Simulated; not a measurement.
**GaCuSe2: band edges up the ladder**

Aim: the gap, band edges and levels at named points of GaCuSe2.

Program: an electronic-structure code. Level of theory: DFT PBEsol, scalar-relativistic, plane waves, PAW. These are calculated values, not measurements.

That is the level of the relaxation; later steps name their own.

**The experiment to reproduce.**

Ellipsometry at room temperature on a single crystal, grown from indium solvent and containing a little In in place of Ga, gives a valence-band top with a spin-orbit splitting of 0.227 eV and a crystal-field splitting $-\Delta_{cf}$ of 0.093 eV, the sign being reversed [1]. Both are parameters derived from the three lowest gap energies; with both interactions present, neither equals a separation between adjacent levels at $\Gamma$.

In the same crystal the $E_1(A)$ transition, fitted as a critical point, lies at $3.127 \pm 0.002$ eV for $\mathbf{E} \parallel c$ and $3.247 \pm 0.005$ eV for $\mathbf{E} \perp c$ [1]. The ordinary refractive index is 2.904 at 1.4 eV [1]; dispersion places this above the static electronic limit.

A Cu-poor, polycrystalline co-evaporated film on soda-lime glass, possibly with a trace of Cu$_2$Se, has a direct gap of $1.62 \pm 0.01$ eV from a Tauc plot [2]. This is a little below the usual crystal value of about 1.7 eV, and it is an absorption-edge extrapolation, not a fitted critical point. Against a static calculation without spin-orbit coupling, that coupling lowers the gap by roughly 0.05 eV, and lattice vibrations lower it further.

Sources

[1] "Optical functions and electronic structure of CuInSe2, CuGaSe2, CuInS2, and CuGaS2" (2001, arXiv:cond-mat/0112048)
[2] "Surface and Bulk Effects of K in Cu$_{1-x}$K$_x$In$_{1-y}$Ga$_y$Se$_2$ Solar Cells" (2017, arXiv:1704.01593)

The values used for the comparison:

From “Growth and anisotropy of transport properties of CuGaSe2 single crystals”, 2018, pmc:6251020, for a bulk crystal of GaCuSe2: band gap 1.72 eV.

The results are compared with them further down.

## 1. Starting point

The structure is tetragonal, space group I-42d (No. 122). The conventional cell has a = 5.568 Å, b = 5.568 Å, c = 11.078 Å, α = 90.00°, β = 90.00°, γ = 90.00°. Ga (site symmetry -4) has 4 Se at 2.43 Å as nearest neighbours. Cu (site symmetry -4) has 4 Se at 2.38 Å as nearest neighbours. Around Se (site symmetry 2) lie 2 Cu at 2.38 Å and 2 Ga at 2.43 Å.

As a file:

```cif
data_structure
_symmetry_space_group_name_H-M 'P 1'
_symmetry_Int_Tables_number 1
_cell_length_a 6.7959
_cell_length_b 6.7959
_cell_length_c 6.7959
_cell_angle_alpha 131.630
_cell_angle_beta 131.630
_cell_angle_gamma 70.814
_cell_volume 171.74
loop_
_atom_site_label
_atom_site_type_symbol
_atom_site_fract_x
_atom_site_fract_y
_atom_site_fract_z
_atom_site_occupancy
Ga1 Ga 0.50000 0.50000 0.00000 1
Ga2 Ga 0.25000 0.75000 0.50000 1
Cu1 Cu 0.00000 0.00000 0.00000 1
Cu2 Cu 0.75000 0.25000 0.50000 1
Se1 Se 0.37500 0.36679 0.49179 1
Se2 Se 0.63321 0.12500 0.00821 1
Se3 Se 0.87500 0.88321 0.50821 1
Se4 Se 0.11679 0.62500 0.99179 1
```

This cell was relaxed beforehand with the same method: volume 21.47 Å³/atom, gap on the mesh 0.12 eV.

## 2. Levels with PBEsol on the hybrid's mesh

The input, input.yaml:

```yaml
crystal:
  lattice:
    - [-2.7841624368, 2.7841624368, 5.539007802]
    - [2.7841624368, -2.7841624368, 5.539007802]
    - [2.7841624368, 2.7841624368, -5.539007802]
  atoms:
    - { symbol: Ga, position: [0.5, 0.5, 0.0] }
    - { symbol: Ga, position: [0.25, 0.75, 0.5] }
    - { symbol: Cu, position: [0.0, 0.0, 0.0] }
    - { symbol: Cu, position: [0.75, 0.25, 0.5] }
    - { symbol: Se, position: [0.375, 0.3667888985, 0.4917888985] }
    - { symbol: Se, position: [0.6332111015, 0.125, 0.0082111015] }
    - { symbol: Se, position: [0.875, 0.8832111015, 0.5082111015] }
    - { symbol: Se, position: [0.1167888985, 0.625, 0.9917888985] }
basis:
  ecutwfc: 420
kpoints:
  mp_grid: { grid: [4, 4, 4] }
  band_path:
    path:
      - [0.0, 0.0, 0.0]
      - [0.0, 0.0, 0.5]
      - [0.25, 0.25, 0.25]
      - [0.0, 0.5, 0.0]
      - [0.5, 0.5, -0.5]
      - [0.3131633556, 0.6868366444, -0.3131633556]
      - [-0.3131633556, 0.3131633556, 0.3131633556]
      - [-0.1263267113, 0.1263267113, 0.5]
      - [0.5, 0.5, -0.1263267113]
    npoints: 1
hamiltonian:
  xc: pbesol
scf:
  occupations: { method: gaussian, width: 0.01 }
  n_extra_bands: 7
output:
  forces: true
  stress: true
  eigenvalues: true
```

Launch:

```console
dft run input.yaml --threads 4 --pin off --max-ram 10240MiB --backend cpu --events-out ev --progress --plain --runs-dir out
```

Output:

```text
Warning: RAYON_NUM_THREADS=4 ignored (pool sized by the plan → 4); use --threads N
scf.n_extra_bands = 7 over 64 filled bands (N_el = 128.0): the run solves 71 bands
Engine: dft, x86_64-unknown-linux-gnu
Pseudopotentials: kind: paw
Pseudopotential: Ga, paw, valence charge 13, recommended cutoff 420 eV (normal), Ga.paw
Pseudopotential: Cu, paw, valence charge 19, recommended cutoff 420 eV (normal), Cu.paw
Pseudopotential: Se, paw, valence charge 16, recommended cutoff 420 eV (normal), Se.paw
Functional definition: PBEsol
  exchange = pbesol_x
  correlation = pbesol_c
Crystal: 8 atoms, lattice volume = 171.744 Å³
Basis set: ecut = 420 eV, 3411 PW (Γ), exchange–correlation on 96×96×96 points (8 copies of the dense FFT grid, shifted against one another)
Bands: 71, of which v1, the nominal top of the filled ones, is band 64 counted from 1 (63 counted from 0)
Symmetry: 8 space group operations
Space group: I-42d (ITA 122), of the structure as read, at distance tolerance 5.6e-5 Å
k-points: 13 of 64 (time reversal used)
Non-local potential: Ga, projectors of the file, l = 0: 2, l = 1: 2, l = 2: 3, l = 3: 1
Non-local potential: Cu, projectors of the file, l = 0: 3, l = 1: 2, l = 2: 3, l = 3: 1
Non-local potential: Se, projectors of the file, l = 0: 2, l = 1: 2, l = 2: 3, l = 3: 1
PAW form: soft (Blöchl's): semilocal exchange-correlation on the pseudo side does not see the compensation charge
PAW frozen core: Ga, regenerated for the run's functional, and the local potential with it (the file was generated under x = pbe(κ = 0.804, μ = 0.2195149727645171), c = pbe(β = 0.06672455060314922))
PAW frozen core: Cu, regenerated for the run's functional, and the local potential with it (the file was generated under x = pbe(κ = 0.804, μ = 0.2195149727645171), c = pbe(β = 0.06672455060314922))
PAW frozen core: Se, regenerated for the run's functional, and the local potential with it (the file was generated under x = pbe(κ = 0.804, μ = 0.2195149727645171), c = pbe(β = 0.06672455060314922))
PAW one-centre angular grid: Ga, 590 points (default); XC on 64 Gauss nodes
PAW one-centre angular grid: Cu, 590 points (default); XC on 64 Gauss nodes
PAW one-centre angular grid: Se, 590 points (default); XC on 64 Gauss nodes
Initial density: superposition of atomic densities (neutral atoms: chi_scale 0, normalization atom), corrected by the library's trained network
Initial wavefunctions: pseudopotential atomic-orbital guess
Functional: x = pbesol(κ = 0.804, μ = 0.12345679012345678), c = pbesol(β = 0.046)
SCF iter   1: F=—  HF=-42364.429080 eV  |F-HF|=—  |Δ(HF+E_count)|=         —  Δρ=8.74e-3  dr2=8.89e-2  ethr=1.77e-3  ⟨swp⟩=6.0  Hψ=3262  notcnv=0
preconditioner: auto → Resta (q_TF=auto, 2.598 Å⁻¹)  ε∞=5.9  [insulator: Δε(μ)=0.040 eV  Ē_g=10.897 eV  σ=0.010 eV  W_gap=0.99  n_scr=60 (ndim 8)  ℏωp=24.0 eV  f_vac=0.119  D(μ)=0.07/eV (n_scr^D=0)  ε∞_Penn≈5.9]
SCF iter   2: F=—  HF=-42364.431380 eV  |F-HF|=—  |Δ(HF+E_count)|=   2.30e-3  Δρ=8.43e-3  dr2=7.84e-2  ethr=6.94e-5  ⟨swp⟩=2.6  Hψ=2032  notcnv=0  defer=26
SCF iter   3: F=—  HF=-42364.412467 eV  |F-HF|=—  |Δ(HF+E_count)|=   1.89e-2  Δρ=1.67e-3  dr2=4.16e-3  ethr=6.13e-5  ⟨swp⟩=2.1  Hψ=1769  notcnv=0  defer=26
SCF iter   4: F=—  HF=-42364.411815 eV  |F-HF|=—  |Δ(HF+E_count)|=   6.52e-4  Δρ=3.89e-4  dr2=3.81e-4  ethr=3.25e-6  ⟨swp⟩=2.0  Hψ=1151  notcnv=0  defer=26
SCF iter   5: F=—  HF=-42364.411831 eV  |F-HF|=—  |Δ(HF+E_count)|=   1.57e-5  Δρ=2.41e-4  dr2=7.71e-5  ethr=2.98e-7  ⟨swp⟩=2.0  Hψ=1371  notcnv=0  defer=26
SCF iter   6: F=—  HF=-42364.411783 eV  |F-HF|=—  |Δ(HF+E_count)|=   4.73e-5  Δρ=7.91e-5  dr2=1.08e-5  ethr=6.03e-8  ⟨swp⟩=2.0  Hψ=1393  notcnv=0  defer=26
SCF iter   7: F=—  HF=-42364.411783 eV  |F-HF|=—  |Δ(HF+E_count)|=   6.14e-7  Δρ=3.99e-5  dr2=2.54e-6  ethr=8.43e-9  ⟨swp⟩=2.1  Hψ=1573  notcnv=0  defer=26
SCF iter   8: F=—  HF=-42364.411784 eV  |F-HF|=—  |Δ(HF+E_count)|=   1.44e-6  Δρ=9.31e-6  dr2=2.02e-7  ethr=1.98e-9  ⟨swp⟩=2.0  Hψ=1267  notcnv=0  defer=26
SCF iter   9: F=-42364.411784 eV  HF=-42364.411784 eV  |F-HF|=3.41e-9  |Δ(HF+E_count)|=   3.27e-8  Δρ=3.65e-6  dr2=1.22e-8  ethr=7.81e-11  ⟨swp⟩=8.8  Hψ=4068  notcnv=0
SCF 1 converged in 9 iterations: F = -42364.411784 eV  dr2 = 1.22e-8
NSCF: frozen V_eff on 9 k-points
SCF converged after 9 iterations
Free energy (F): -42364.411784 eV
Harris-Foulkes:  -42364.411784 eV  (|F-HF|=3.41e-9)
Internal energy: -42364.411784 eV  (E = F + TS)
E sigma→0 (E₀):  -42364.411784 eV
Fermi energy:    8.964099 eV
--- Per-component energies (eV) ---
  E_band       = -2617.010852
  E_kinetic    = 1307.965344
  E_local      = -24882.001866  (includes V_loc(G=0)·N_el)
  E_nonlocal   = -716.227599
  E_hartree    = 11645.160074
  E_xc         = -726.270261
  E_vxc        = -736.753564  (∫ρ·V_xc dr)
  E_paw        = -14639.805053  (= ΣΔE_a)
  E_vpaw       = -880.296625  (= ΣTr[D̂ρ^β])
  E_aug_tail   = -0.002072  (compensation charges beyond the density's cutoff)
  E_ewald      = -14359.402513
  E_core_change = 6.172162  (= ΣΔE_core)
  E_smearing   = -0.000000  (= −TS)
  E_closure    = 0.000000  (closes the sum)
  Σ components = -42364.411784   (vs F -42364.411784, Δ=0.00e0)
--- Forces (eV/Å), atoms counted from 1 ---
  atom   1  Ga     0.00000000    -0.00000000     0.00000000
  atom   2  Ga     0.00000000    -0.00000000     0.00000000
  atom   3  Cu     0.00000000     0.00000000     0.00000000
  atom   4  Cu     0.00000000     0.00000000     0.00000000
  atom   5  Se     0.00982090     0.00000000     0.00000000
  atom   6  Se    -0.00000000    -0.00982090     0.00000000
  atom   7  Se    -0.00982090    -0.00000000     0.00000000
  atom   8  Se    -0.00000000     0.00982090     0.00000000
  max |Σ_I F_I| component: 3.86e-17 eV/Å
--- Stress (GPa, compression-positive) ---
       -0.006324      -0.000000       0.000000
        0.000000      -0.006324       0.000000
        0.000000      -0.000000      -0.034023
  P = ⅓ Tr σ = -0.0156 GPa (-0.156 kbar)
--- Band table (eV; the first three rows and the last of 13) ---
  k-point 0: bands = ["-102.6805", "-102.6805", "-60.2469", "-60.2467", "-60.2226", "-60.2226", "-60.2225", "-60.2225", "-39.2292", "-39.2291", "-39.2291", "-39.2291", "-39.2275", "-39.2274", "-39.2271", "-39.2271", "-39.1720", "-39.1719", "-39.1718", "-39.1718", "-39.1453", "-39.1450", "-39.1448", "-39.1448", "-39.1325", "-39.1325", "-39.1324", "-39.1324", "-6.6656", "-6.6637", "-6.6637", "-6.5120", "-6.4970", "-6.4970", "-6.4548", "-6.4493", "-6.4461", "-6.4342", "-5.8005", "-4.1645", "-4.1616", "-4.1616", "1.1914", "2.4277", "3.6851", "4.1308", "4.1832", "4.6179", "4.6179", "5.2089", "5.2089", "5.5053", "5.5053", "5.5665", "6.5743", "6.6275", "6.7242", "7.0434", "7.0804", "7.0804", "7.1817", "8.8138", "8.8138", "8.9044", "9.0238", "10.6725", "10.9908", "12.7810", "12.7810", "13.1274", "13.6118"]
  k-point 1: bands = ["-102.6805", "-102.6805", "-60.2468", "-60.2467", "-60.2225", "-60.2225", "-60.2225", "-60.2225", "-39.2292", "-39.2291", "-39.2291", "-39.2291", "-39.2274", "-39.2273", "-39.2272", "-39.2272", "-39.1720", "-39.1719", "-39.1718", "-39.1718", "-39.1451", "-39.1450", "-39.1448", "-39.1448", "-39.1325", "-39.1325", "-39.1325", "-39.1324", "-6.6798", "-6.6723", "-6.6483", "-6.5371", "-6.5096", "-6.5001", "-6.4515", "-6.4465", "-6.4459", "-6.4357", "-5.4370", "-4.3921", "-4.3513", "-4.1839", "1.3916", "2.1617", "3.4176", "4.0644", "4.1187", "4.6700", "5.0343", "5.1437", "5.3257", "5.3347", "5.5938", "5.7206", "6.7049", "6.7943", "6.8283", "6.8846", "7.0727", "7.3484", "7.4522", "7.5433", "8.1995", "8.6494", "10.5240", "10.9630", "12.0183", "12.4102", "12.9970", "13.1665", "13.2304"]
  k-point 2: bands = ["-102.6805", "-102.6805", "-60.2468", "-60.2468", "-60.2225", "-60.2225", "-60.2225", "-60.2225", "-39.2292", "-39.2292", "-39.2291", "-39.2291", "-39.2273", "-39.2273", "-39.2273", "-39.2273", "-39.1719", "-39.1719", "-39.1719", "-39.1719", "-39.1450", "-39.1450", "-39.1449", "-39.1449", "-39.1325", "-39.1325", "-39.1324", "-39.1324", "-6.6850", "-6.6850", "-6.6000", "-6.6000", "-6.5056", "-6.5056", "-6.4470", "-6.4470", "-6.4406", "-6.4406", "-4.7620", "-4.7620", "-4.4400", "-4.4400", "1.6224", "1.6224", "3.2947", "3.2947", "4.5460", "4.5460", "5.3626", "5.3626", "5.5371", "5.5371", "5.6637", "5.6637", "6.7609", "6.7609", "6.9314", "6.9314", "7.4462", "7.4462", "8.0146", "8.0146", "8.3680", "8.3680", "9.9304", "9.9304", "12.2062", "12.2062", "13.5403", "13.5403", "13.7642"]
  k-point 12: bands = ["-102.6805", "-102.6805", "-60.2468", "-60.2468", "-60.2226", "-60.2226", "-60.2225", "-60.2225", "-39.2291", "-39.2291", "-39.2291", "-39.2291", "-39.2275", "-39.2275", "-39.2271", "-39.2271", "-39.1719", "-39.1719", "-39.1718", "-39.1718", "-39.1451", "-39.1451", "-39.1448", "-39.1448", "-39.1325", "-39.1325", "-39.1324", "-39.1324", "-6.6676", "-6.6676", "-6.6142", "-6.6142", "-6.4881", "-6.4881", "-6.4571", "-6.4571", "-6.4362", "-6.4362", "-5.0650", "-5.0650", "-4.1857", "-4.1857", "1.7860", "1.7860", "4.1948", "4.1948", "4.9803", "4.9803", "5.1162", "5.1162", "5.2555", "5.2555", "5.4734", "5.4734", "6.5358", "6.5358", "6.7797", "6.7797", "7.4728", "7.4728", "7.5943", "7.5943", "7.9140", "7.9140", "10.5999", "10.5999", "10.6697", "10.6697", "11.6445", "11.6445", "12.7251"]
```

Run time: 8.2 s. Hardware: 4 threads of Intel Xeon at 2.70GHz, shared host; peak memory 0.7 GiB.

Levels at named points, in eV from the top of the last band filled by count:

```csv
point,band 62,band 63,band 64,band 65,band 66,band 67
Γ,-0.09,-0.09,0.00,0.12,1.77,2.09
X,-0.89,-0.54,-0.54,1.03,1.03,3.30
P,-0.91,-0.74,-0.74,1.47,1.47,3.06
N,-1.32,-1.25,-0.63,2.14,2.49,3.09
M,-1.31,-0.99,-0.99,1.70,1.70,1.77
S,-1.28,-0.82,-0.65,1.84,2.30,2.39
S_0,-1.28,-0.82,-0.65,1.84,2.30,2.39
R,-0.93,-0.76,-0.76,1.32,1.32,3.85
G,-0.93,-0.76,-0.76,1.32,1.32,3.85
```

(Continued in part 2 of 2.)
